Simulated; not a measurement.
**TaF3 under changes of volume**

One of the cells (14.843 Å³/atom); the others are scaled copies at fixed shape and fractional positions:

```
CELL_PARAMETERS angstrom
3.90120 0.00000 0.00000
0.00000 3.90120 0.00000
0.00000 0.00000 3.90120
ATOMIC_POSITIONS crystal
Ta 0.00000 0.00000 0.00000
F 0.00000 0.00000 0.50000
F 0.00000 0.50000 0.00000
F 0.50000 0.00000 0.00000
```

```yaml
Program: an electronic-structure code
Functional: PBE
Potentials_or_basis: all-electron LAPW, scalar-relativistic
Cutoff: 505 eV (chosen from the basis error)
Basis_error_allowed: 0.001 eV/atom
k_mesh: 7 × 7 × 7
Occupations: fermi-dirac, width 0.05 eV
Spin: no spin polarisation
```

```csv
volume (Å³/atom),energy over the lowest point (meV/atom),pressure (GPa)
13.953,291.72,40.2
14.250,222.35,34.9
14.547,162.25,30.1
14.843,?,?
15.140,66.86,21.7
15.437,30.20,18.0
15.734,0.00,14.7
```

**Question.** What does the run at 14.843 Å³/atom give?

**Answer.** Energy over the lowest point 110.65 meV/atom; pressure 25.7 GPa.

Worked out: A Birch-Murnaghan fit of order 3 (a polynomial in V^(-2/3)) to the other rows has no minimum within the range. It gives 110.77 meV/atom at 14.843 Å³/atom, against the run's 110.65, and -dE/dV = 25.7 GPa, against 25.7.

Energies are extrapolated to zero smearing.

Time and hardware: 7 timed runs behind this (PBE single point; inputs of 4 atoms) took 23 to 28 s of wall time each (median 23 s), on 2 threads of Intel Xeon Platinum 8375C (Ice Lake). Launch command: `dft run input.yaml --threads 2 --pin off --max-ram 6144MiB --backend cpu --events-out ev --progress --plain --runs-dir out`. The hosts were shared, and the program was a development build.
